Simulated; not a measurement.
# MgPd under pressure

Computed with an electronic-structure code, DFT PBEsol, scalar-relativistic, plane waves, PAW. Plane waves to 420 eV; Γ-centred k mesh 14×14×14; Fermi-Dirac smearing of 0.15 eV. No spin polarisation. Phonons by linear response, acoustic sum rule imposed.

Relaxed structure:
```
CELL_PARAMETERS angstrom
3.14312 0.00000 0.00000
0.00000 3.14312 0.00000
0.00000 0.00000 3.14312
ATOMIC_POSITIONS crystal
Mg 0.00000 0.00000 0.00000
Pd 0.50000 0.50000 0.50000
```

In a metal, frequencies and elastic constants depend on the k mesh and the smearing, soft modes and shear constants most.

The cell is relaxed again at 3 and 10 GPa. How do volume, gap and optical modes at Γ (cm⁻¹, counted from the lowest optical one; a degenerate one stands once) change?

Answers

```csv
,0 GPa,3 GPa,10 GPa
V/V0,1.000,0.973,0.923
gap (eV),0.00,0.00,0.00
mode 1,248,261,286
```

Cost: 3 runs of about 2.2 core-minutes in all, on Arm Neoverse V1 (shared hosts).